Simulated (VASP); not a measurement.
Write the native input for VASP 6.6.1 that does the following.

- Task: band structure
- Functional: PBE
- Potentials or basis: VASP PAW PBE potentials, release 64 (Li_sv, Ta_pv, O)
- Cutoff: 520 eV
- k mesh: 6 × 6 × 6
- Occupations: gaussian, width 0.03 eV
- Spin: no spin polarisation
- Further INCAR settings: ALGO = Normal; EDIFF = 1e-06; NBANDS = 43

The structure of LiTaO3 lies in POSCAR:

```
LiTaO3                                  
1.0
    2.5950562205      1.4982564037      4.6391528608
   -2.5950562205      1.4982564037      4.6391528608
   -0.0000000000     -2.9965128175      4.6391528608
  Li              Ta              O             
     2     2     6
Direct
     0.2819745347820404    0.2819745347820404    0.2819745347820475
     0.7819745347820404    0.7819745347820404    0.7819745347820476
     0.9999520897539671    0.9999520897539671    0.9999520897539316
     0.4999520897539672    0.4999520897539672    0.4999520897539317
     0.1184729347044975    0.3636968854424710    0.7270035553170268
     0.7270035553170268    0.1184729347045189    0.3636968854424853
     0.3636968854424781    0.7270035553170054    0.1184729347045189
     0.2270035553170055    0.8636968854424781    0.6184729347045188
     0.8636968854424710    0.6184729347044975    0.2270035553170268
     0.6184729347045188    0.2270035553170268    0.8636968854424852
```

The input as run:

INCAR

```
SYSTEM = LiTaO3
ALGO = Normal
EDIFF = 1E-6
ENCUT = 520
GGA = PE
ICORELEVEL = 1
ISIF = 2
ISMEAR = 0
KPAR = 4
LASPH = .TRUE.
LCHARG = .FALSE.
LMAXMIX = 4
LREAL = .FALSE.
LWAVE = .FALSE.
NBANDS = 43
NELM = 80
PREC = Accurate
SIGMA = 0.03
```

KPOINTS

```
k-points
0
G
  6 6 6
  0 0 0
```

KPOINTS_OPT

```
explicit points
188
Reciprocal
 0.0000000000  0.0000000000  0.0000000000 1
 0.0263157895  0.0000000000  0.0000000000 1
 0.0526315789  0.0000000000  0.0000000000 1
 0.0789473684  0.0000000000  0.0000000000 1
 0.1052631579  0.0000000000  0.0000000000 1
 0.1315789474  0.0000000000  0.0000000000 1
[... 180 lines left out ...]
 0.6317090895  0.6317090895  0.2365818210 1
 0.6317090895  0.3682909105  0.0000000000 1
```

Potentials or basis: VASP PAW PBE potentials, release 64 (Li_sv, Ta_pv, O).

Launch:

```console
$ cat potpaw_PBE.64/Li_sv/POTCAR potpaw_PBE.64/Ta_pv/POTCAR potpaw_PBE.64/O/POTCAR > POTCAR
$ mpirun -np 4 vasp_std > vasp.out
```

Results of the run:

| Quantity | Value |
| --- | --- |
| Largest force | 0.005 eV/Å |
| Band gap on the k mesh | 3.71 eV, indirect (least direct gap 3.73 eV) |
| Band gap along the path | 3.71 eV, indirect (least direct gap 3.73 eV) |

Caveat: spin-orbit coupling is left out, which moves the levels of the heavy elements.

It took 3 min on 4 MPI ranks on Intel(R) Xeon(R) Platinum 8375C CPU @ 2.90GHz (Ice Lake), with other jobs on the host, peak memory 0.4 GiB a rank.
